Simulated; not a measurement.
## BaZnCO3F2: field gradients at two levels of theory

Cell: a refined structure from the COD, ions relaxed with PBE at fixed cell.

```
Ba Zn C O F
1.0
     4.85230    0.00000    0.00000
    -2.42615    4.20222    0.00000
     0.00000    0.00000    9.85400
Ba Zn C O F
2 2 2 6 4
Direct
  0.00000 0.00000 0.00000
  0.00000 0.00000 0.50000
  0.33333 0.66667 0.25000
  0.66667 0.33333 0.75000
  0.66667 0.33333 0.25000
  0.33333 0.66667 0.75000
  0.37525 0.27108 0.25000
  0.10417 0.37525 0.75000
  0.72892 0.10417 0.25000
  0.62475 0.72892 0.75000
  0.89583 0.62475 0.25000
  0.27108 0.89583 0.75000
  0.33333 0.66667 0.04398
  0.66667 0.33333 0.54398
  0.66667 0.33333 0.95602
  0.33333 0.66667 0.45602
```

Atom numbers follow the list; atoms alike are taken as one site, whose name carries the number of the first.

First run. The numbers come from a DFT calculation (PBE, plane waves and PAW, scalar-relativistic, 420 eV cutoff, Γ-centred 5×5×3 k-points, Fermi–Dirac smearing 0.02 eV).

```json
{"site": "Ba", "atom": "1", "V_zz (10²¹ V/m²)": "4.07", "η": "0.00"}
{"site": "Zn", "atom": "3", "V_zz (10²¹ V/m²)": "-1.96", "η": "0.00"}
{"site": "C", "atom": "5", "V_zz (10²¹ V/m²)": "2.51", "η": "0.00"}
{"site": "O", "atom": "7", "V_zz (10²¹ V/m²)": "11.31", "η": "0.54"}
{"site": "F", "atom": "13", "V_zz (10²¹ V/m²)": "4.97", "η": "0.00"}
```

Second run. The same atoms and settings, except that the functional is r2SCAN and the cutoff is 500 eV.

Problem. Given the first result, estimate the second.

Solution. 

```csv
site,atom,V_zz,η,change of V_zz
Ba,1,4.04,0.00,-0.03
Zn,3,-1.89,0.00,+0.07
C,5,3.04,0.00,+0.53
O,7,11.78,0.55,+0.47
F,13,4.86,0.00,-0.11
```

The largest change of V_zz is on C, from 2.51 to 3.04. In per cent, |V_zz| changes by -1 on Ba, -4 on Zn, +21 on C, +4 on O, -2 on F (all sites that start above 0.5).

Without spin–orbit coupling (the program notes it for Ba) the gradients can shift by some per cent, and by up to a factor of two, as the program warns.
For the second run: The largest force is 0.5 eV/Å, so the atoms aren't at the calculated equilibrium and relaxing them would move these values. With these PAW files V_zz is typically within 2 to 3 % of all-electron values, but misses above 10 % occur on Zn.

Timing: of two timed runs behind this (inputs of 16 atoms), the shorter took 21 s of wall time and the longer 27 s, on one thread of Intel Xeon Platinum 8488C (Sapphire Rapids). Launch command: `dft run input.yaml --threads 1 --pin off --max-ram 2560MiB --backend cpu --events-out ev --progress --plain --runs-dir out`. The hosts were shared, so the times are rough. The program was a development build.
